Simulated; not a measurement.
# CsLaS$_{2}$ (R-3m): from strained cells to moduli

```
Cs La S
1.0
     2.14248    1.23696    7.92635
    -2.14248    1.23696    7.92635
     0.00000   -2.47392    7.92635
Cs La S
1 1 2
Direct
  0.00000 0.00000 0.00000
  0.50000 0.50000 0.50000
  0.22948 0.22948 0.22948
  0.77052 0.77052 0.77052
```

Unless marked otherwise, the numbers come from PBEsol, all-electron LAPW, scalar-relativistic. k mesh 6×6×6, strains of ±0.005, fixed occupations, basis error target 1 meV/atom. The cell was relaxed by PAW under this functional, which moved its volume by -4 % from the database entry's. This phase needn't be the one found at ambient conditions.

The cell is trigonal and carries a residual pressure of 0.01 GPa at this level. Each strain component that symmetry leaves independent is applied at ±0.005, the ions relax wherever a strain frees them, and the stress (tension positive, GPa) is read. Shears are engineering strains, γ = 2ε.

| strain | size | σxx | σyy | σzz | σyz | σxz | σxy |
| --- | --- | --- | --- | --- | --- | --- | --- |
| xx | -0.005 | -0.3862 | -0.1332 | -0.1336 | -0.0403 | 0.0000 | 0.0000 |
| xx | +0.005 | 0.3539 | 0.1063 | 0.1153 | 0.0373 | 0.0000 | 0.0000 |
| zz | -0.005 | -0.1401 | -0.1401 | -0.3501 | 0.0000 | 0.0000 | 0.0000 |
| zz | +0.005 | 0.1089 | 0.1089 | 0.3303 | 0.0000 | 0.0000 | 0.0000 |
| yz | -0.005 | -0.0517 | 0.0252 | -0.0086 | -0.1040 | 0.0000 | 0.0000 |
| yz | +0.005 | 0.0259 | -0.0524 | -0.0086 | 0.1065 | 0.0000 | 0.0000 |

A central difference gives one constant, for example C11 ≈ (0.3539 − (-0.3862))/(0.01) = 74.0 GPa; the program then imposes the crystal's symmetry on the whole matrix.

**Question.** What are the independent elastic constants?

**Answer.** C11 = 74.0, C12 = 23.9, C13 = 24.9, C14 = 7.8, C33 = 68.0, C44 = 21.0 GPa.

**Question.** Is the crystal stable against homogeneous strain?

**Answer.** The least eigenvalue of the 6×6 matrix is 15.0 GPa, so yes.

**Question.** What moduli does a random aggregate of grains have?

**Answer.** Voigt and Reuss bounds: B from 40.4 to 40.4 and G from 20.6 to 22.9 GPa; their means are B = 40.4 and G = 21.8 GPa. Then E = 9BG/(3B + G) = 55.4 GPa, ν = (3B − 2G)/(6B + 2G) = 0.271 and B/G = 1.85, on the ductile side of Pugh's 1.75 (a rule of thumb, made for metals; it doesn't predict ductility here).

**Question.** With the density of 4.426 g/cm³, how fast does sound travel, and what Debye temperature follows?

**Answer.** 

| direction | slow (m/s) | middle (m/s) | fast (m/s) |
| --- | --- | --- | --- |
| x | 1843 | 2649 | 4089 |
| y | 2122 | 2378 | 4120 |
| z | 2181 | 2181 | 3921 |

The mean of v⁻³ over directions and branches gives v_m = 2446 m/s and θ_D = (ħ/k_B) v_m (6π²n)^(1/3) = 231 K, n being atoms per volume. Young's modulus spans 40 to 73 GPa over directions, and the universal anisotropy index is 0.55.

**Question.** How far do the constants move if PAW replaces LAPW in the same cell?

**Answer.** 

```json
{"constant": "C11", "LAPW (GPa)": "74.0", "PAW (GPa)": "73.9", "difference": "-0.1"}
{"constant": "C12", "LAPW (GPa)": "23.9", "PAW (GPa)": "24.0", "difference": "0.1"}
{"constant": "C13", "LAPW (GPa)": "24.9", "PAW (GPa)": "24.9", "difference": "0.0"}
{"constant": "C14", "LAPW (GPa)": "7.8", "PAW (GPa)": "7.8", "difference": "0.0"}
{"constant": "C33", "LAPW (GPa)": "68.0", "PAW (GPa)": "67.9", "difference": "-0.1"}
{"constant": "C44", "LAPW (GPa)": "21.0", "PAW (GPa)": "21.0", "difference": "0.0"}
```

**Question.** How do the constants change if the ions are clamped to the homogeneous strain?

**Answer.** Clamped values, with the change against relaxed ions: C11 = 85.4 (+11.4), C12 = 30.6 (+6.6), C13 = 31.5 (+6.6), C14 = 12.9 (+5.2), C33 = 72.9 (+4.9), C44 = 32.3 (+11.2) GPa.

Limits of these numbers: the frozen-core PAW files of the compared runs were fitted under PBE, their cores solved anew for this functional.

Timing: 3 timed runs behind this (PBEsol elastic-constant; inputs of 4 atoms) took 49 s to 3.2 min of wall time each, on 2 threads of AMD EPYC 9R45 (Zen 5). Launch command: `dft run input.yaml --threads 2 --pin off --max-ram 5120MiB --backend cpu --events-out ev --progress --plain --runs-dir out`. The hosts were shared, and the program was a development build.
